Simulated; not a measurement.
Input, command and steps of a relaxation.

```yaml
crystal:
  lattice:
    - [4.7737582319, 0.0, 0.0]
    - [0.0, 4.7737582319, 0.0]
    - [0.0, 0.0, 9.3089523937]
  atoms:
    - { symbol: Ta, position: [0.0, 0.0, 0.16750752] }
    - { symbol: Ta, position: [0.0, 0.0, 0.83249248] }
    - { symbol: Ta, position: [0.5, 0.5, 0.33249248] }
    - { symbol: Ta, position: [0.5, 0.5, 0.66750752] }
    - { symbol: Mn, position: [0.0, 0.0, 0.5], spin: 4.45 }
    - { symbol: Mn, position: [0.5, 0.5, 0.0], spin: 4.45 }
    - { symbol: O, position: [0.18659141, 0.81340859, 0.0] }
    - { symbol: O, position: [0.31340859, 0.31340859, 0.5] }
    - { symbol: O, position: [0.68659141, 0.68659141, 0.5] }
    - { symbol: O, position: [0.81340859, 0.18659141, 0.0] }
    - { symbol: O, position: [0.20618162, 0.79381838, 0.31960961] }
    - { symbol: O, position: [0.20618162, 0.79381838, 0.68039038] }
    - { symbol: O, position: [0.29381838, 0.29381838, 0.18039039] }
    - { symbol: O, position: [0.29381838, 0.29381838, 0.81960962] }
    - { symbol: O, position: [0.70618162, 0.70618162, 0.81960962] }
    - { symbol: O, position: [0.70618162, 0.70618162, 0.18039039] }
    - { symbol: O, position: [0.79381838, 0.20618162, 0.68039038] }
    - { symbol: O, position: [0.79381838, 0.20618162, 0.31960961] }
basis:
  ecutwfc: 420
kpoints:
  mp_grid: { grid: [6, 6, 4] }
hamiltonian:
  xc: pbe
scf:
  occupations: { method: gaussian, width: 0.02 }
output:
  forces: true
  stress: true
  eigenvalues: true
  populations: true
magnetization:
  spin_polarized: true
relax:
  adjacent_minimum: "off"
  f_tol: 0.01
  max_steps: 40
```

```bash
dft run input.yaml --threads 4 --pin off --max-ram 9216MiB --backend cpu --events-out ev --progress --plain --runs-dir out
```

Level of theory: DFT PBE, scalar-relativistic, plane waves, PAW.

Of 4 frames 4 are shown, positions in Å and forces in eV/Å; the SCF threshold varies from step to step.

```xyz
18
Lattice="4.7738 0.0000 0.0000 0.0000 4.7738 0.0000 0.0000 0.0000 9.3090" Properties=species:S:1:pos:R:3:forces:R:3 pbc="T T T" step=1 free_energy_over_end_meV_per_atom=0.64
Ta    0.0000    0.0000    1.5593    0.0000    0.0000   -0.0441
Ta    0.0000    0.0000    7.7496    0.0000    0.0000    0.0441
Ta    2.3869    2.3869    3.0952    0.0000    0.0000    0.0441
Ta    2.3869    2.3869    6.2138    0.0000    0.0000   -0.0441
Mn    0.0000    0.0000    4.6545    0.0000    0.0000    0.0000
Mn    2.3869    2.3869    0.0000    0.0000    0.0000    0.0000
O     0.8907    3.8830    0.0000    0.1862   -0.1862    0.0000
O     1.4961    1.4961    4.6545   -0.1862   -0.1862    0.0000
O     3.2776    3.2776    4.6545    0.1862    0.1862    0.0000
O     3.8830    0.8907    0.0000   -0.1862    0.1862    0.0000
O     0.9843    3.7895    2.9752   -0.0282    0.0282    0.1272
O     0.9843    3.7895    6.3337   -0.0282    0.0282   -0.1272
O     1.4026    1.4026    1.6792    0.0282    0.0282   -0.1272
O     1.4026    1.4026    7.6297    0.0282    0.0282    0.1272
O     3.3711    3.3711    7.6297   -0.0282   -0.0282    0.1272
O     3.3711    3.3711    1.6792   -0.0282   -0.0282   -0.1272
O     3.7895    0.9843    6.3337    0.0282   -0.0282   -0.1272
O     3.7895    0.9843    2.9752    0.0282   -0.0282    0.1272
18
Lattice="4.7738 0.0000 0.0000 0.0000 4.7738 0.0000 0.0000 0.0000 9.3090" Properties=species:S:1:pos:R:3:forces:R:3 pbc="T T T" step=2 free_energy_over_end_meV_per_atom=0.07
Ta    0.0000    0.0000    1.5568    0.0000    0.0000   -0.0035
Ta    0.0000    0.0000    7.7521    0.0000    0.0000    0.0035
Ta    2.3869    2.3869    3.0977    0.0000    0.0000    0.0035
Ta    2.3869    2.3869    6.2113    0.0000    0.0000   -0.0035
Mn    0.0000    0.0000    4.6545    0.0000    0.0000    0.0000
Mn    2.3869    2.3869    0.0000    0.0000    0.0000    0.0000
O     0.8972    3.8765    0.0000    0.0336   -0.0336    0.0000
O     1.4896    1.4896    4.6545   -0.0336   -0.0336    0.0000
O     3.2841    3.2841    4.6545    0.0336    0.0336    0.0000
O     3.8765    0.8972    0.0000   -0.0336    0.0336    0.0000
O     0.9825    3.7912    2.9806   -0.0019    0.0019    0.0558
O     0.9825    3.7912    6.3283   -0.0019    0.0019   -0.0558
O     1.4044    1.4044    1.6738    0.0019    0.0019   -0.0558
O     1.4044    1.4044    7.6351    0.0019    0.0019    0.0558
O     3.3694    3.3694    7.6351   -0.0019   -0.0019    0.0558
O     3.3694    3.3694    1.6738   -0.0019   -0.0019   -0.0558
O     3.7912    0.9825    6.3283    0.0019   -0.0019   -0.0558
O     3.7912    0.9825    2.9806    0.0019   -0.0019    0.0558
18
Lattice="4.7738 0.0000 0.0000 0.0000 4.7738 0.0000 0.0000 0.0000 9.3090" Properties=species:S:1:pos:R:3:forces:R:3 pbc="T T T" step=3 free_energy_over_end_meV_per_atom=0.00
Ta    0.0000    0.0000    1.5573    0.0000    0.0000   -0.0291
Ta    0.0000    0.0000    7.7516    0.0000    0.0000    0.0291
Ta    2.3869    2.3869    3.0972    0.0000    0.0000    0.0291
Ta    2.3869    2.3869    6.2118    0.0000    0.0000   -0.0291
Mn    0.0000    0.0000    4.6545    0.0000    0.0000    0.0000
Mn    2.3869    2.3869    0.0000    0.0000    0.0000    0.0000
O     0.8986    3.8752    0.0000   -0.0096    0.0096    0.0000
O     1.4883    1.4883    4.6545    0.0096    0.0096    0.0000
O     3.2855    3.2855    4.6545   -0.0096   -0.0096    0.0000
O     3.8752    0.8986    0.0000    0.0096   -0.0096    0.0000
O     0.9822    3.7916    2.9851   -0.0058    0.0058    0.0021
O     0.9822    3.7916    6.3239   -0.0058    0.0058   -0.0021
O     1.4047    1.4047    1.6694    0.0058    0.0058   -0.0021
O     1.4047    1.4047    7.6395    0.0058    0.0058    0.0021
O     3.3691    3.3691    7.6395   -0.0058   -0.0058    0.0021
O     3.3691    3.3691    1.6694   -0.0058   -0.0058   -0.0021
O     3.7916    0.9822    6.3239    0.0058   -0.0058   -0.0021
O     3.7916    0.9822    2.9851    0.0058   -0.0058    0.0021
18
Lattice="4.7738 0.0000 0.0000 0.0000 4.7738 0.0000 0.0000 0.0000 9.3090" Properties=species:S:1:pos:R:3:forces:R:3 pbc="T T T" step=4 free_energy_over_end_meV_per_atom=0.00
Ta    0.0000    0.0000    1.5565    0.0000    0.0000    0.0033
Ta    0.0000    0.0000    7.7524    0.0000    0.0000   -0.0033
Ta    2.3869    2.3869    3.0980    0.0000    0.0000   -0.0033
Ta    2.3869    2.3869    6.2110    0.0000    0.0000    0.0033
Mn    0.0000    0.0000    4.6545    0.0000    0.0000    0.0000
Mn    2.3869    2.3869    0.0000    0.0000    0.0000    0.0000
O     0.8985    3.8753    0.0000   -0.0039    0.0039    0.0000
O     1.4884    1.4884    4.6545    0.0039    0.0039    0.0000
O     3.2854    3.2854    4.6545   -0.0039   -0.0039    0.0000
O     3.8753    0.8985    0.0000    0.0039   -0.0039    0.0000
O     0.9818    3.7919    2.9853    0.0018   -0.0018    0.0013
O     0.9818    3.7919    6.3237    0.0018   -0.0018   -0.0013
O     1.4050    1.4050    1.6692   -0.0018   -0.0018   -0.0013
O     1.4050    1.4050    7.6397   -0.0018   -0.0018    0.0013
O     3.3687    3.3687    7.6397    0.0018    0.0018    0.0013
O     3.3687    3.3687    1.6692    0.0018    0.0018   -0.0013
O     3.7919    0.9818    6.3237   -0.0018    0.0018   -0.0013
O     3.7919    0.9818    2.9853   -0.0018    0.0018    0.0013
```

The run took 91 s on 4 threads of Intel(R) Xeon(R) Platinum 8488C (Sapphire Rapids) (shared host), peak memory 1.4 GiB.

The state reached may not be the lowest one. Spin-orbit coupling is left out, which matters for the bands of heavy elements. The program reads another magnetic order as possibly lower. Moments started parallel, and an antiferromagnetic order may lie lower.